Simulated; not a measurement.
## Calculated ¹¹⁵In NMR of the central transition for InH3O3

Cell: a Materials Project structure (computed, not necessarily an observed phase), taken as it stands.

```cif
data_InH3O3
_symmetry_space_group_name_H-M 'R-3:H'
_symmetry_Int_Tables_number 148
_cell_length_a 11.2986
_cell_length_b 11.2986
_cell_length_c 6.8418
_cell_angle_alpha 90.000
_cell_angle_beta 90.000
_cell_angle_gamma 120.000
loop_
_atom_site_label
_atom_site_type_symbol
_atom_site_symmetry_multiplicity
_atom_site_Wyckoff_symbol
_atom_site_fract_x
_atom_site_fract_y
_atom_site_fract_z
In1 In 9 d 0.8333 0.6667 0.1667
In4 In 3 b 0.0000 0.0000 0.5000
H5 H 18 f 0.3078 0.0665 0.5182
H7 H 18 f 0.8050 0.9242 0.2379
O17 O 18 f 0.3923 0.1130 0.4392
O19 O 18 f 0.8431 0.0059 0.3239
```

One atom of each set is listed; the run and its k-mesh use a cell of 28 atoms with edges of 6.91, 6.91, 6.91 Å.

The numbers come from a DFT calculation (r2SCAN, plane waves and PAW, scalar-relativistic, 500 eV cutoff, Γ-centred 5×5×5 k-points, Fermi–Dirac smearing 0.02 eV).

¹¹⁵In has I = 9/2 and Q = 772.0 mb (Pyykkö 2018); at 18.8 T its Larmor frequency is ν₀ = 176.5 MHz (from the bare nuclear moment; shielding lowers the observed one by a per cent or two). Only the quadrupole interaction is simulated: positions count from each site's isotropic chemical shift, and shift anisotropy, dipolar and J coupling are left out, though they dominate static lines narrower than about 10 kHz.

Problem. What does the ¹¹⁵In spectrum (static powder) show for each site?

Solution. 

```json
{"site": "In1", "first shell": "6 O at 2.16–2.20 Å", "C_Q (MHz)": "84.2", "η": "0.34", "P_Q (MHz)": "85.9", "δ_QIS (ppm)": "-329", "breadth (kHz)": "380"}
{"site": "In4", "first shell": "6 O at 2.17 Å", "C_Q (MHz)": "-1.52", "η": "0.00", "P_Q (MHz)": "1.52", "δ_QIS (ppm)": "-0.103", "breadth (kHz)": "0.0948"}
```

δ_QIS = −(ν_Q²/30ν₀²)[I(I+1) − 3/4](1 + η²/3) × 10⁶ ppm with ν_Q = 3|C_Q|/[2I(2I−1)]; it falls as 1/B₀² in ppm, and the breadth as 1/B₀ in kHz.

An axis of threefold or higher order runs through In4, so V_zz lies along it and η is zero.

Without spin–orbit coupling (the program notes it for In) the gradients can shift by some per cent, and by up to a factor of two, as the program warns.

Run time: the run behind this (28 atoms in its input) took 2.1 min (wall time) on one thread of Arm Neoverse V1. Launch command: `dft run input.yaml --threads 1 --pin off --max-ram 2560MiB --backend cpu --events-out ev --progress --plain --runs-dir out`. The host was shared, and the program was a development build.
